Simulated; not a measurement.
## Li2O: the effect of functional

The system is Li2O.

```xyz
3
Lattice="0.0000 2.3112 2.3112 2.3112 0.0000 2.3112 2.3112 2.3112 0.0000" Properties=species:S:1:pos:R:3 pbc="T T T"
O     0.0000    0.0000    0.0000
Li    1.1556    1.1556    1.1556
Li    3.4669    3.4669    3.4669
```

The cell comes from a database or a generator and needn't be the stable form of this composition.

The cell isn't the ideal one: volume scaled by 0.98.

Alike in all runs:

```yaml
Program: an electronic-structure code
Task: single point
Potentials_or_basis: all-electron LAPW, scalar-relativistic
Basis_error_allowed: 0.002 eV/atom
k_mesh: 10 × 10 × 10
Occupations: fermi-dirac, width 0.05 eV
Spin: no spin polarisation
```

Question: One run gave: gap on the mesh 5.70 eV; pressure -2.6 GPa. Which functional did it use?
A. LDA
B. PBEsol
C. r2SCAN

Answer: C.

| functional | cutoff | gap on the mesh (eV) | pressure (GPa) |
| --- | --- | --- | --- |
| LDA | 256 eV (chosen from the basis error) | 4.81 | -6.7 |
| PBEsol | 256 eV (chosen from the basis error) | 4.83 | -2.3 |
| r2SCAN | 257 eV (chosen from the basis error) | 5.70 | -2.6 |

A k mesh can miss the band edges.

Wall time of the runs with 3 atoms in the input: LDA single point, 2.2 s; PBEsol single point, 2.3 s; r2SCAN single point, 2.9 s. They ran on 2 threads of Arm Neoverse V1. This isn't a like-for-like benchmark. The hosts were shared with other jobs. The program was a development build.
